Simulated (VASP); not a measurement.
# GeSe (Pnma) in VASP: notebook, part 2 of 2

VASP 6.6.1. Earlier steps stand in the parts before.

### 3 Optical spectrum, PBE

The input, INCAR:

```
SYSTEM = GeSe
PREC = Accurate ; ENCUT = 520
EDIFF = 1E-6 ; ISMEAR = 0
SIGMA = 0.03 ; LREAL = .FALSE.
LASPH = .TRUE. ; NELM = 80
ALGO = Normal ; ISIF = 2
LWAVE = .FALSE. ; LCHARG = .FALSE.
GGA = PE ; LOPTICS = .TRUE.
NBANDS = 72 ; NEDOS = 1000
CSHIFT = 0.1 ; KPAR = 2
```

The input, KPOINTS:

```
regular mesh
0
G
  4 8 6
  0 0 0
```

The input, POSCAR:

```
GeSe                                    
1.0
   10.9655862498      0.0000000000      0.0000000000
    0.0000000000      3.8827657750      0.0000000000
    0.0000000000     -0.0000000000      4.4200472921
  Ge              Se            
     4     4
Direct
     0.1233927516312001    0.7500000000000000    0.8875163003595742
     0.6233927516312001    0.7500000000000000    0.6124836996404259
     0.3766072483687999    0.2500000000000000    0.3875163003595742
     0.8766072483687999    0.2500000000000000    0.1124836996404258
     0.8548942551904906    0.7500000000000000    0.5018587096336309
     0.3548942551904906    0.7500000000000000    0.9981412903663692
     0.6451057448095094    0.2500000000000000    0.0018587096336308
     0.1451057448095094    0.2500000000000000    0.4981412903663692
```

Potentials or basis: VASP PAW PBE potentials, release 64 (Ge_d, Se).

Started as:

```sh
> cat potpaw_PBE.64/Ge_d/POTCAR potpaw_PBE.64/Se/POTCAR > POTCAR
> mpirun -np 2 vasp_std > vasp.out
```

OUTCAR:

```text
SYSTEM = GeSe
   PREC = Accurate
   ENCUT = 520
   EDIFF = 1E-6
   ISMEAR = 0
   LREAL = .FALSE.
   LASPH = .TRUE.
   NELM = 80
   ISIF = 2
   GGA = PE

 ion  position               nearest neighbor table
   1  0.123  0.750  0.888-   6 2.59   8 2.61   8 2.61
   2  0.623  0.750  0.612-   5 2.59   7 2.61   7 2.61
   3  0.377  0.250  0.388-   8 2.59   6 2.61   6 2.61
   4  0.877  0.250  0.112-   7 2.59   5 2.61   5 2.61
   5  0.855  0.750  0.502-   2 2.59   4 2.61   4 2.61
   6  0.355  0.750  0.998-   1 2.59   3 2.61   3 2.61
   7  0.645  0.250  0.002-   4 2.59   2 2.61   2 2.61
   8  0.145  0.250  0.498-   3 2.59   1 2.61   1 2.61

  LATTYP: Found a simple orthorhombic cell.
 ALAT       =     3.8827657750
 B/A-ratio  =     1.1383759795
 C/A-ratio  =     2.8241688748

  Lattice vectors:

 A1 = (   0.0000000000,   3.8827657750,   0.0000000000)
 A2 = (   0.0000000000,   0.0000000000,   4.4200472921)
 A3 = (  10.9655862498,   0.0000000000,   0.0000000000)

Analysis of symmetry for initial positions (statically):
=====================================================================
 Subroutine PRICEL returns:
 Original cell was already a primitive cell.

 Routine SETGRP: Setting up the symmetry group for a
 simple orthorhombic supercell.

 Subroutine GETGRP returns: Found  8 space group operations
 (whereof  2 operations were pure point group operations)
 out of a pool of  8 trial point group operations.

The static configuration has the point symmetry S_2 .
 The point group associated with its full space group is D_2h.

Analysis of symmetry for dynamics (positions and initial velocities):
=====================================================================
 Subroutine PRICEL returns:
 Original cell was already a primitive cell.

 Routine SETGRP: Setting up the symmetry group for a
 simple orthorhombic supercell.

 Subroutine GETGRP returns: Found  8 space group operations
 (whereof  2 operations were pure point group operations)
 out of a pool of  8 trial point group operations.

The dynamic configuration has the point symmetry S_2 .
 The point group associated with its full space group is D_2h.

 Subroutine INISYM returns: Found  8 space group operations
 (whereof  2 operations are pure point group operations),
[... 161 lines left out ...]
 cond. band min:       4.8500883983   @ k =   0.0000   0.0000   0.0000
 fundamental gap:      0.7106265359
 Fermi energy:         4.2734439151

 k-point     1 :       0.0000    0.0000    0.0000
  band No.  band energies     occupation
      1     -20.4416      2.00000
      2     -20.4398      2.00000
      3     -20.4389      2.00000
      4     -20.4378      2.00000
      5     -20.4375      2.00000
      6     -20.4374      2.00000
[... 1309 lines left out ...]
     51       9.3256      0.00000
     52       9.3256      0.00000

 [... further k-points ...]

 [bands above 52 left out]

------------------------ aborting loop because EDIFF is reached ----------------------------------------

  FORCE on cell =-STRESS in cart. coord.  units (eV):
  Direction    XX          YY          ZZ          XY          YZ          ZX
  --------------------------------------------------------------------------------------
  -------------------------------------------------------------------------------------
  Total        1.1283211      1.0183975      0.9917111      0.0000000      0.0000000      0.0000000
  in kB        9.6060163      8.6701769      8.4429806      0.0000000      0.0000000      0.0000000
  external PRESSURE =       8.9063913 kB  Pullay stress =       0.0000000 kB

 VOLUME and BASIS-vectors are now :
 -----------------------------------------------------------------------------
  energy-cutoff  :      520.00
  volume of cell :      188.19
      direct lattice vectors                 reciprocal lattice vectors
    10.965586250  0.000000000  0.000000000     0.091194395  0.000000000  0.000000000
     0.000000000  3.882765775  0.000000000     0.000000000  0.257548371  0.000000000
     0.000000000  0.000000000  4.420047292     0.000000000  0.000000000  0.226241923

 POSITION                                       TOTAL-FORCE (eV/Angst)
 -----------------------------------------------------------------------------------
      1.35307      2.91207      3.92286        -0.003659      0.000000     -0.002815
      6.83587      2.91207      2.70721        -0.003659      0.000000      0.002815
      4.12972      0.97069      1.71284         0.003659      0.000000     -0.002815
      9.61251      0.97069      0.49718         0.003659     -0.000000      0.002815
      9.37442      2.91207      2.21824        -0.016836      0.000000      0.001546
      3.89162      2.91207      4.41183        -0.016836      0.000000     -0.001546
      7.07396      0.97069      0.00822         0.016836     -0.000000      0.001546
      1.59117      0.97069      2.20181         0.016836      0.000000     -0.001546
 -----------------------------------------------------------------------------------
    total drift:                               -0.000000      0.000000      0.000000

  FREE ENERGIE OF THE ION-ELECTRON SYSTEM (eV)
  ---------------------------------------------------
  free  energy   TOTEN  =       -33.8552130891 eV

  energy  without entropy=      -33.8552130891  energy(sigma->0) =      -33.85521309

 electrical conductivity sigma (Mega S m-1) (frequency dependency in vasprun.xml)
  --------------------------------------------------------------------------------------
       0.000       0.000       0.000
       0.000       0.000       0.000
       0.000       0.000       0.000

  frequency dependent IMAGINARY DIELECTRIC FUNCTION (independent particle, no local field effects) density-density
     E(ev)      X         Y         Z        XY        YZ        ZX
  --------------------------------------------------------------------------------------------------------------
     0.00000     0.00000     0.00000     0.00000     0.00000     0.00000     0.00000
     0.47505     0.30527     0.22732     0.31856     0.00000     0.00000     0.00000
     0.95009     1.06507     0.62781     2.49579     0.00000     0.00000     0.00000
     1.42514    11.68039     3.07638     4.30832     0.00000     0.00000     0.00000
     1.90019    20.96570    10.19526     8.88032     0.00000     0.00000     0.00000
     2.37523    13.50044    28.69793    17.94403     0.00000     0.00000     0.00000
[... 92 lines left out ...]
    46.55456     0.00065     0.00064     0.00065     0.00000    -0.00000     0.00000
    47.02961     0.00062     0.00062     0.00062     0.00000    -0.00000     0.00000

  frequency dependent      REAL DIELECTRIC FUNCTION (independent particle, no local field effects) density-density
     E(ev)        X           Y           Z          XY          YZ          ZX
  --------------------------------------------------------------------------------------------------------------
     0.00000    17.85136    17.92692    17.62777     0.00000     0.00000     0.00000
     0.47505    18.51947    18.43917    18.29989     0.00000     0.00000     0.00000
     0.95009    21.27380    20.30752    21.13781     0.00000     0.00000     0.00000
     1.42514    25.78143    25.60269    23.31680     0.00000     0.00000     0.00000
     1.90019    16.48927    27.35339    21.26771     0.00000     0.00000     0.00000
     2.37523    16.52892    25.29970    23.38099     0.00000    -0.00000     0.00000
[... 92 lines left out ...]
    46.55456     0.86266     0.86452     0.86356     0.00000    -0.00000     0.00000
    47.02961     0.86568     0.86749     0.86657     0.00000    -0.00000     0.00000

  frequency dependent IMAGINARY DIELECTRIC FUNCTION (independent particle, no local field effects) current-current
     E(ev)      X         Y         Z        XY        YZ        ZX
  --------------------------------------------------------------------------------------------------------------
     0.00000    70.92266    71.24308    69.97725     0.00000    -0.00000     0.00000
     0.47505     7.67291     7.56280     7.59315     0.00000    -0.00000     0.00000
     0.95009     5.32812     4.68835     6.73321     0.00000     0.00000     0.00000
     1.42514    15.13610     6.53281     7.43945     0.00000     0.00000     0.00000
     1.90019    22.55481    12.94703    10.99546     0.00000     0.00000     0.00000
     2.37523    14.80318    30.71282    19.81801     0.00000    -0.00000     0.00000
[... 92 lines left out ...]
    46.55456     0.00006     0.00006     0.00006     0.00000    -0.00000     0.00000
    47.02961     0.00005     0.00005     0.00005     0.00000    -0.00000     0.00000

  frequency dependent      REAL DIELECTRIC FUNCTION (independent particle, no local field effects) current-current
     E(ev)        X           Y           Z          XY          YZ          ZX
  --------------------------------------------------------------------------------------------------------------
     0.00000    17.72721    17.82930    17.50401     0.00000    -0.00000     0.00000
     0.47505    18.37220    18.32826    18.14597     0.00000    -0.00000     0.00000
     0.95009    21.02867    20.15891    20.57614     0.00000    -0.00000     0.00000
     1.42514    24.06163    25.14852    22.70650     0.00000     0.00000     0.00000
     1.90019    14.24098    26.26979    20.33706     0.00000    -0.00000     0.00000
     2.37523    15.40155    22.83790    21.85419     0.00000    -0.00000     0.00000
[... 92 lines left out ...]
    46.55456     0.86273     0.86459     0.86363     0.00000     0.00000     0.00000
    47.02961     0.86575     0.86756     0.86664     0.00000     0.00000     0.00000
```

Run time: 5 min. Hardware: 2 MPI ranks of Intel Xeon Platinum 8559C (Emerald Rapids), shared host; peak memory 1.4 GiB.

What came out:

```
Free energy            : -33.8552 eV
Pressure               : 0.9 GPa
Largest force          : 0.017 eV/Å
Band gap on the k mesh : 0.71 eV, indirect (least direct gap 0.92 eV)
```

Forces on the atoms (eV/Å):
```
Ge  -0.004  0.000 -0.003
Ge  -0.004  0.000  0.003
Ge   0.004  0.000 -0.003
Ge   0.004  0.000  0.003
Se  -0.017  0.000  0.002
Se  -0.017  0.000 -0.002
Se   0.017  0.000  0.002
Se   0.017  0.000 -0.002
```

Stress tensor (GPa, compression positive):
```
0.96 0.00 0.00
0.00 0.87 0.00
0.00 0.00 0.84
```

Dielectric function (mean over the directions given):
| energy (eV) | real part | imaginary part |
| --- | --- | --- |
| 0.28 | 18.01 | 0.15 |
| 0.95 | 20.91 | 1.40 |
| 1.62 | 25.02 | 9.79 |
| 2.28 | 22.22 | 16.80 |
| 2.95 | 10.32 | 22.18 |
| 3.61 | -1.78 | 20.54 |
| 4.28 | -3.62 | 14.81 |
| 4.94 | -5.02 | 10.41 |
| 5.70 | -5.98 | 6.65 |
| 6.37 | -4.45 | 4.38 |
| 7.03 | -2.72 | 3.15 |
| 7.70 | -1.97 | 2.79 |
| 8.36 | -1.53 | 2.64 |
| 9.03 | -1.65 | 3.17 |
| 9.69 | -2.09 | 2.40 |
| 10.45 | -1.71 | 1.91 |
| 11.12 | -1.67 | 1.64 |
| 11.78 | -1.48 | 1.06 |
| 12.45 | -1.19 | 0.86 |
| 13.11 | -0.96 | 0.67 |
| 13.78 | -0.71 | 0.54 |
| 14.44 | -0.60 | 0.48 |
| 15.20 | -0.50 | 0.42 |
| 15.87 | -0.36 | 0.32 |
| 16.53 | -0.28 | 0.26 |
| 17.20 | -0.18 | 0.19 |
| 17.86 | -0.10 | 0.13 |
| 18.53 | 0.01 | 0.07 |
| 19.19 | 0.11 | 0.04 |
| 19.95 | 0.21 | 0.03 |

Caveat: spectra need much finer meshes, so this one isn't converged; independent-particle spectra lack excitons. A k mesh can miss the band edges.
